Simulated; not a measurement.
Crystal: SiO2.

```
Si O
1.0
     4.91497    0.00000    0.00000
    -2.45748    4.25649    0.00000
     0.00000    0.00000    5.43130
Si O
3 6
Direct
  0.46891 0.00000 0.33333
  0.00000 0.46891 0.66667
  0.53109 0.53109 0.00000
  0.85583 0.58661 0.88178
  0.73078 0.14417 0.54844
  0.41339 0.26922 0.21511
  0.14417 0.73078 0.45156
  0.58661 0.85583 0.11822
  0.26922 0.41339 0.78489
```

The cell comes from a database or a generator and needn't be the stable form of this composition.

Base run:

| Item | Value |
| --- | --- |
| Program | unnamed code |
| Functional | r2SCAN |
| Potentials or basis | built-in PAW |
| Cutoff | 500 eV |
| Density cutoff | 2000 eV |
| k mesh | 6 × 6 × 5 |
| Occupations | fermi-dirac, width 0.05 eV |
| Spin | no spin polarisation |

Its results: band gap on the k mesh 6.60 eV, indirect (least direct gap 6.90 eV); pressure 0.0 GPa; largest force 0.018 eV/Å.

Task: The run is repeated on the same cell with these changes: functional from r2SCAN to RPBE; cutoff from 500 eV to 420 eV; density cutoff from 2000 eV to 1680 eV. What comes out?

Result: Band gap on the k mesh 6.17 eV, indirect (least direct gap 6.47 eV); pressure 9.0 GPa; largest force 0.410 eV/Å.

r2SCAN gives the wider gap, since meta-GGAs in the generalised Kohn-Sham scheme recover part of the derivative discontinuity.

Caveats: the PAW data sets come from PBE, with cores solved anew for the run's functional, which leaves a small shift of forces and pressure; the potentials were made for another functional, which shifts forces and pressure (some runs).

Not every run made on this cell is shown here.

Wall time of the runs with 9 atoms in the input: RPBE band structure, 9.3 s; r2SCAN band structure, 26 s. They ran on 4 threads of Arm Neoverse V2. Launch command: `dft run input.yaml --threads 4 --pin off --max-ram 11264MiB --backend cpu --events-out ev --progress --plain --runs-dir out`. The times give a sense of scale, and aren't a controlled comparison. The hosts were shared with other jobs. The program was a development build.
